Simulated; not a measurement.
**ZrO₂ — ⁹¹Zr nuclear quadrupole resonance**

Cell: a COD entry, ions relaxed with PBE at fixed cell.

Space group P2_1/c (No. 14); a = 5.2130, b = 4.9670, c = 5.3180 Å, β = 100.16°.

| site | Wyckoff | site symmetry | x | y | z |
| --- | --- | --- | --- | --- | --- |
| Zr | 4e | 1 | 0.2721 | 0.0402 | 0.2113 |
| O5 | 4e | 1 | 0.0435 | 0.2845 | 0.3821 |
| O9 | 4e | 1 | 0.4574 | 0.7505 | 0.4764 |

One atom of each set is listed.

All values are calculated (DFT, PBE, plane waves and PAW (field gradients read without the response of the frozen cores, which leaves them typically 4 to 6 % off), scalar-relativistic, 420 eV cutoff, Γ-centred 5×5×5 k-points, Fermi–Dirac smearing 0.02 eV), not measured.

⁹¹Zr: I = 5/2, Q = -176.0 mb (year-2017 value). Static lattice, zero field.

Task: The simulated lines lie at 3.16, 5.20 MHz. What are |C_Q|, η and |V_zz| at Zr?

Result: For I = 5/2 and η = 0 the lines are 3|C_Q|/20 and twice that; η pulls their ratio below 2. Here |C_Q| = 17.9 MHz, η = 0.42 and |V_zz| = 4.20 × 10²¹ V/m². The calculation gives V_zz negative; the lines don't show the sign. The site has 7 O at 2.02–2.24 Å.

At this cell the PBE pressure is 13 GPa (principal stresses up to 19 GPa in size), so with PBE the cell would grow if it were relaxed. The entry's cell may itself be off. Without spin–orbit coupling (the program notes it for Zr) the gradients can shift by some per cent, and by up to a factor of two, as the program warns.

The relaxation (8 steps) took 1.7 min of wall time (1.7 min of CPU time) and 0.63 GiB at its peak, on 1 thread of Intel Xeon Platinum 8259CL CPU @ 2.50GHz (Skylake/Cascade Lake) (x86_64; 8 cores open to the job, memory cap 3.0 GiB, no GPU), a shared host with a load of 0.4 a core.
